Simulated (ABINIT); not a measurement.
A run of ABINIT 10.8.3 (patched build) is set up as follows.

The input run.abi:

```
pp_dirpath "./"
pseudos "Pt.upf, Mn.upf"

acell 5.3479249327 5.3479249327 6.9163976161
rprim
     1.0000000000     0.0000000000     0.0000000000
     0.0000000000     1.0000000000     0.0000000000
     0.0000000000     0.0000000000     1.0000000000
ntypat 2
znucl 78 25
natom 2
typat 1 2
xcart
     1.4150000000     1.4150000000     1.8300000000
     0.0000000000     0.0000000000     0.0000000000 Angstrom

ecut 48.0

kptopt 1
ngkpt 7 7 6
nshiftk 1
shiftk 0.0 0.0 0.0

ixc 11

nband 22
occopt 3
tsmear 0.00183747

nsppol 2
spinat
     0.0000000000     0.0000000000     0.0000000000
     0.0000000000     0.0000000000     4.0000000000

nstep 100
tolvrs 1.0e-10

iomode 3
prtwf 0
prteig 0
prtebands 0
enunit 1
prtden 1
prtvha 1
prtvclmb 1
prtpot 1
```

Potentials or basis: PseudoDojo NC SR PBE v0.4.1 standard.

Run with:

```bash
$ abinit run.abi > log 2>&1
```

Q: Predict the pressure.

A: 6.3 GPa.

Q: Estimate the site moments.

A: Pt +0.39; Mn +3.67 μB.

Q: Estimate the net moment.

A: 4.33 μB per cell.

Q: Estimate the band gap on the k mesh.

A: None (metal or under the smearing width).

Stress tensor (GPa, compression positive):
```
9.24 0.00 0.00
0.00 9.24 0.00
0.00 0.00 0.39
```

Spin-orbit coupling is left out, which matters for the levels of Pt.

The PBE single point behind this (2 atoms in its input) took 3.7 min of wall time on one thread of Arm Neoverse V2. The host was shared, so the time is rough.
